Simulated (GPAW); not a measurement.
CrB2 in GPAW: convergence with smearing width (eV)

Input of the first run (smearing width (eV) 0.5); the others differ in this setting and in those tied to it:

Contents of run.py:

```python
from ase import Atoms
from ase.dft.bandgap import bandgap
from ase.io import write
from ase.units import GPa
from gpaw import GPAW, PW

atoms = Atoms(['Cr', 'B', 'B'],
              cell=[[2.97, 0.0, 0.0],
                    [-1.485, 2.5720954492, 0.0],
                    [0.0, 0.0, 3.07]],
              scaled_positions=[[0.0, 0.0, 0.0],
                                [0.6666666667, 0.3333333333, 0.5],
                                [0.3333333333, 0.6666666667, 0.5]],
              pbc=True)
atoms.set_initial_magnetic_moments([3.0, 0.0, 0.0])

calc = GPAW(mode=PW(800),
            xc='RPBE',
            kpts={'size': (6, 6, 5), 'gamma': True},
            occupations={'name': 'fermi-dirac', 'width': 0.5},
            nbands=16,
            convergence={'density': 1e-05, 'energy': 1e-05},
            maxiter=100,
            txt='gpaw.txt')
atoms.calc = calc
energy = atoms.get_potential_energy()
forces = atoms.get_forces()
stress = atoms.get_stress()
calc.write('gs.gpw')
write('result.traj', atoms)
print(f'Energy: {energy:.6f} eV')
print('Forces (eV/A):')
print(forces.round(4))
print('Stress (GPa):', (stress / GPa).round(3))
print('Moments:', calc.get_magnetic_moments().round(3))
print('Fermi level:', round(calc.get_fermi_level(), 4), 'eV')
print(f'Gap: {bandgap(calc)[0]:.4f} eV, direct: {bandgap(calc, direct=True)[0]:.4f} eV')
```

Potentials or basis: the program's PAW data sets (release 1.2.1) made for this functional, pw.

Command:

```sh
$ OMP_NUM_THREADS=1 python run.py
```

Hardware: 1 thread of Arm Neoverse V2 (shared host).

Problem. The values tried are 0.5, 0.3, 0.2, 0.15, 0.1, 0.05, 0.025, 0.01, loosest first. From which on does the pressure stay within 0.1 GPa of the tightest run that finished?

Solution. From 0.05 on.

```csv
smearing width (eV),"energy less the tightest run, at zero smearing (meV/atom)",pressure (GPa),largest site moment (μB),SCF cycles,CPU time (s),peak memory (GiB)
0.5,3.64,4.56,0.00,17,21,0.16
0.3,2.24,3.62,1.11,14,17,0.16
0.2,-0.19,3.71,1.31,13,17,0.16
0.15,-0.54,3.61,1.36,13,16,0.16
0.1,-0.55,3.25,1.35,14,17,0.16
0.05,-0.35,2.76,1.31,17,20,0.16
0.025,0.00,2.66,1.31,20,23,0.16
0.01,not converged,-,-,-,-,-
```

Against the tightest run, the energy stays within 1 meV/atom from 0.2 on; the largest site moment stays within 0.02 μB from 0.05 on. Narrower smearing needs a denser k mesh, so at a fixed mesh the narrowest width isn't the most accurate. The tightest run that finished is the yardstick and may itself not be fully converged.

Caveat, for the tightest run too: the k mesh is coarse (spacing up to 0.41 Å⁻¹), so the values aren't converged; a cell with one magnetic atom can't hold antiferromagnetic order, which such compounds often take.
